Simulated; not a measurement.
# TiS (P-6m2): density of states with PBE

Aim: the density of states of TiS with PBE.

All numbers are computed with an electronic-structure code; they aren't measurements. Logs are shortened: lines on timing, memory, paths and dates and some standing lists are left out, and cuts for length are marked.

### Step 1. The crystal as given

The structure is hexagonal, space group P-6m2 (No. 187). The conventional cell has a = 3.267 Å, b = 3.267 Å, c = 3.217 Å, α = 90.00°, β = 90.00°, γ = 120.00°. Around Ti (site symmetry -6m2) lie 6 S at 2.48 Å. S (site symmetry -6m2) is surrounded by 6 Ti at 2.48 Å.

The cell comes from a database or a generator and needn't be the stable form of this composition.

### Step 2. Density of states, PBE

input.yaml reads:

```yaml
crystal:
  lattice:
    - [3.2671707815, 0.0, 0.0]
    - [-1.6335853908, 2.8294528953, 0.0]
    - [0.0, 0.0, 3.21706211]
  atoms:
    - { symbol: Ti, position: [0.6666666667, 0.3333333333, 0.0] }
    - { symbol: S, position: [0.0, 0.0, 0.5] }
hamiltonian:
  xc: pbe
  pseudopotentials: { kind: paw }
kpoints:
  mp_grid: { grid: [9, 9, 8] }
scf:
  occupations: { method: fermi_dirac, width: 0.05 }
  n_extra_bands: 6
output:
  forces: true
  stress: true
  eigenvalues: true
  dos: { projected: false, de: 0.05, nscf_kmesh: { grid: [14, 14, 12] } }
```

Potentials or basis: built-in PAW.

The run is started by

```bash
> dft run input.yaml --threads 2 --pin off --max-ram 5632MiB --backend cpu --events-out ev --progress --plain --runs-dir out
```

The program printed:

```text
Warning: RAYON_NUM_THREADS=2 ignored (pool sized by the plan → 2); use --threads N
scf.n_extra_bands = 6 over 9 filled bands (N_el = 18.0): the run solves 15 bands
Engine: dft, aarch64-unknown-linux-gnu
Pseudopotentials: kind: paw
Pseudopotential: Ti, paw, valence charge 12, recommended cutoff 420 eV (normal), Ti.paw
Pseudopotential: S, paw, valence charge 6, recommended cutoff 420 eV (normal), S.paw
Functional definition: PBE
  parameter kappa = 0.804
  parameter beta = 0.06672455060314922
  exchange = pbe_x(kappa = kappa, mu = beta*pi^2/3)
  correlation = pbe_c(beta = beta)
Crystal: 2 atoms, lattice volume = 29.740 Å³
Basis set: ecut = 420 eV, 611 PW (Γ), exchange–correlation on 48×48×48 points (8 copies of the dense FFT grid, shifted against one another)
Bands: 15, of which v1, the nominal top of the filled ones, is band 9 counted from 1 (8 counted from 0)
Symmetry: 12 space group operations
Space group: P-6m2 (ITA 187), of the structure as read, at distance tolerance 3.1e-5 Å
k-points: 60 of 648 (time reversal used)
Non-local potential: Ti, projectors of the file, l = 0: 3, l = 1: 2, l = 2: 3, l = 3: 1
Non-local potential: S, projectors of the file, l = 0: 2, l = 1: 2, l = 2: 2
PAW form: soft (Blöchl's): semilocal exchange-correlation on the pseudo side does not see the compensation charge
PAW one-centre angular grid: Ti, 590 points (default); XC on 64 Gauss nodes
PAW one-centre angular grid: S, 110 points (default); XC on 64 Gauss nodes
Initial density: superposition of atomic densities (neutral atoms: chi_scale 0, normalization atom), corrected by the library's trained network
Initial wavefunctions: pseudopotential atomic-orbital guess
Functional: x = pbe(κ = 0.804, μ = 0.2195149727645171), c = pbe(β = 0.06672455060314922)
SCF iter   1: F=—  HF=-3404.711014 eV  |F-HF|=—  |Δ(HF+E_count)|=         —  Δρ=6.17e-3  dr2=9.40e-3  ethr=1.77e-3  ⟨swp⟩=5.1  Hψ=4764  notcnv=0
preconditioner: auto → none  [insulator: Δε(μ)=0.117 eV  Ē_g=9.665 eV  σ=0.050 eV  W_gap=0.53  n_scr=8 (ndim 8)  ℏωp=21.5 eV  f_vac=0.000  D(μ)=0.28/eV (n_scr^D=0)  ε∞_Penn≈6.0]
SCF iter   2: F=—  HF=-3404.708990 eV  |F-HF|=—  |Δ(HF+E_count)|=   2.02e-3  Δρ=2.82e-3  dr2=1.85e-3  ethr=5.22e-5  ⟨swp⟩=2.0  Hψ=1653  notcnv=0  defer=29
SCF iter   3: F=—  HF=-3404.709316 eV  |F-HF|=—  |Δ(HF+E_count)|=   3.26e-4  Δρ=3.83e-4  dr2=2.69e-5  ethr=1.03e-5  ⟨swp⟩=3.0  Hψ=1575  notcnv=0  defer=29
SCF iter   4: F=—  HF=-3404.709316 eV  |F-HF|=—  |Δ(HF+E_count)|=   3.81e-7  Δρ=1.12e-4  dr2=2.87e-6  ethr=1.50e-7  ⟨swp⟩=2.0  Hψ=1386  notcnv=0  defer=29
iter 5 did not close the SCF: its close was put off for the readings that it lacked (scf_convergence_deferred on its scf_iter line)
SCF iter   5: F=-3404.709316 eV  HF=-3404.709316 eV  |F-HF|=8.03e-9  |Δ(HF+E_count)|=   8.51e-8  Δρ=1.54e-5  dr2=3.31e-8  ethr=1.59e-8  ⟨swp⟩=2.8  Hψ=1380  notcnv=0  defer=29
SCF iter   6: F=-3404.709316 eV  HF=-3404.709316 eV  |F-HF|=7.46e-11  |Δ(HF+E_count)|=   1.75e-8  Δρ=9.79e-7  dr2=2.28e-10  ethr=1.84e-10  ⟨swp⟩=4.3  Hψ=3344  notcnv=0
SCF 1 converged in 6 iterations: F = -3404.709316 eV  dr2 = 2.28e-10
NSCF: frozen V_eff on 168 k-points
SCF converged after 6 iterations
Free energy (F): -3404.709316 eV
Harris-Foulkes:  -3404.709316 eV  (|F-HF|=7.46e-11)
Internal energy: -3404.706561 eV  (E = F + TS)
E sigma→0 (E₀):  -3404.707938 eV
Entropy (-TS):   -0.002755 eV (-1.378 meV/atom)
Fermi energy:    13.581775 eV
--- Per-component energies (eV) ---
  E_band       = -130.723908
  E_kinetic    = 383.652083
  E_local      = -928.929648  (includes V_loc(G=0)·N_el)
  E_nonlocal   = 35.988302
  E_hartree    = 383.604750
  E_xc         = -196.933503
  E_vxc        = -212.697151  (∫ρ·V_xc dr)
  E_paw        = -1648.065445  (= ΣΔE_a)
  E_vpaw       = -175.946861  (= ΣTr[D̂ρ^β])
  E_aug_tail   = 0.000120  (compensation charges beyond the density's cutoff)
  E_ewald      = -1434.023219
  E_smearing   = -0.002755  (= −TS)
  E_closure    = 0.000000  (closes the sum)
  Σ components = -3404.709316   (vs F -3404.709316, Δ=0.00e0)
--- Forces (eV/Å), atoms counted from 1 ---
  atom   1  Ti    -0.00000000     0.00000000    -0.00000000
  atom   2  S      0.00000000     0.00000000    -0.00000000
  max |Σ_I F_I| component: 5.55e-17 eV/Å
--- Stress (GPa, compression-positive) ---
        0.276182       0.000000      -0.000000
        0.000000       0.276182       0.000000
       -0.000000       0.000000       0.047819
  P = ⅓ Tr σ = 0.2001 GPa (2.001 kbar)
--- Band table (eV; the first three rows and the last of 60) ---
  k-point 0: bands = ["-43.6507", "-19.9731", "-19.8001", "-19.8001", "-2.1811", "10.4233", "10.4233", "10.8356", "11.4508", "14.8855", "14.8855", "16.1908", "16.1908", "17.4269", "21.3689"]
  k-point 1: bands = ["-43.6486", "-20.0011", "-19.7977", "-19.7977", "-2.0129", "9.3922", "10.5100", "10.5100", "12.5676", "14.3974", "14.3974", "16.4472", "16.4472", "17.8342", "21.9394"]
  k-point 2: bands = ["-43.6435", "-20.0680", "-19.7919", "-19.7919", "-1.5633", "7.6314", "10.7180", "10.7180", "13.7433", "13.7680", "13.7680", "16.3482", "16.3482", "18.6463", "22.8835"]
  k-point 59: bands = ["-43.6131", "-20.1001", "-19.9235", "-19.9037", "0.1539", "7.1636", "7.4136", "8.8029", "13.4396", "15.6460", "15.9276", "16.8259", "17.7607", "17.7628", "18.0277"]
```

dos.tsv:

```text
# E-E_F[eV]	g_bin_mean(E)[states/eV]	N(E)
# format = dft-dos/2
# fermi_ev = 13.575186
# fermi_mp_grid = 14 14 12
# fermi_mp_shift = 0 0 0
# nscf_kmesh_grid = 14 14 12
# nscf_kmesh_shift = 0 0 0
# tetrahedron_fermi_ev = 13.575232
# g_bin_mean(E): the states in a bin one row spacing wide, centred on E, divided by that spacing. States that the method places at a single energy (under output.dos.method: tetrahedron, those of a tetrahedron whose four corners have one energy) are counted whole in the row whose bin holds that energy (on the edge of two bins, in the lower row). The sum of g_bin_mean over a run of rows, times the row spacing, is the number of states from half a spacing under the first of them to half a spacing over the last (a plain sum, not the trapezoid rule).
-57.725893	0.000000e0	0.000000e0
-57.675893	0.000000e0	0.000000e0
-57.625893	0.000000e0	0.000000e0
-57.575893	0.000000e0	0.000000e0
-57.525893	0.000000e0	0.000000e0
-57.475893	0.000000e0	0.000000e0
[... 1346 lines left out ...]
9.874107	0.000000e0	3.000000e1
9.924107	0.000000e0	3.000000e1
```

It took 3.2 s on 2 threads of Arm Neoverse V1, shared host; peak memory 0.32 GiB.

Results:

| Item | Value |
| --- | --- |
| Free energy | -3404.7093 eV |
| Pressure | 0.2 GPa |
| Band gap on the k mesh | none (metal or under the smearing width) |
| Density of states at the Fermi level | 0.26 states/eV per cell |

States per cell in windows of 0.5 eV (zero at the Fermi level; states under -8 eV left out):
```tsv
from (eV)	total
-8.0	0.03
-7.5	0.25
-7.0	0.66
-6.5	0.82
-6.0	0.55
-5.5	0.53
-5.0	0.65
-4.5	0.84
-4.0	0.92
-3.5	0.67
-3.0	0.08
-2.5	0.00
-2.0	0.09
-1.5	0.36
-1.0	1.21
-0.5	0.36
0.0	0.33
0.5	0.87
1.0	0.94
1.5	1.71
2.0	1.97
2.5	0.86
3.0	0.78
3.5	0.45
4.0	0.10
4.5	0.19
5.0	0.28
5.5	0.43
6.0	0.56
6.5	0.64
7.0	0.69
7.5	0.76
```

Caveat: the density of states is complete only up to the lowest level of the last band computed.
